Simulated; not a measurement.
## CsH: elastic constants from stress and strain

```xyz
2
Lattice="0.0000 3.1913 3.1913 3.1913 0.0000 3.1913 3.1913 3.1913 0.0000" Properties=species:S:1:pos:R:3 pbc="T T T"
Cs    0.0000    0.0000    0.0000
H     3.1913    3.1913    3.1913
```

Atom numbers follow the list: Cs1, H2.

Structure from Materials Project entry mp-1057286 (possibly hypothetical), not relaxed further.

Spin–orbit coupling is left out, though it moves levels of the heavy atoms by tenths of an eV or more.

Theory: DFT, r2SCAN, all-electron LAPW, scalar-relativistic.

Sampling and basis: a Γ-centred 7×7×7 k mesh, Fermi–Dirac smearing of 0.02 eV, basis error target 0.5 meV/atom, no spin polarisation.

The unstrained cell is at -0.01 GPa. Large strains and very small stresses are left out. Each strain is applied once, with fractional coordinates held (clamped ions), and σ below is the change of stress, positive in tension. One finite strain gives stress–strain coefficients at this pressure with an error of the order of the strain times third-order constants, a few per cent for each per cent of strain.

Task: Estimate the stiffness probed by this change, and the stress that it gives: xy engineering shear strain of +3 %.

Result: σxy = 0.14 GPa and γxy = 2εxy = 0.0300, so C44 (clamped ions) = σxy/γxy = 5 GPa.

Of two timed runs behind this (inputs of 2 atoms), the shorter took 4.9 s of wall time and the longer 7.6 s, on one thread of Arm Neoverse V2 (where recorded). Launch command: `dft run input.yaml --threads 1 --pin off --max-ram 2048MiB --backend cpu --events-out ev --progress --plain --runs-dir out`. Some hosts were shared with other jobs. The program was a development build.
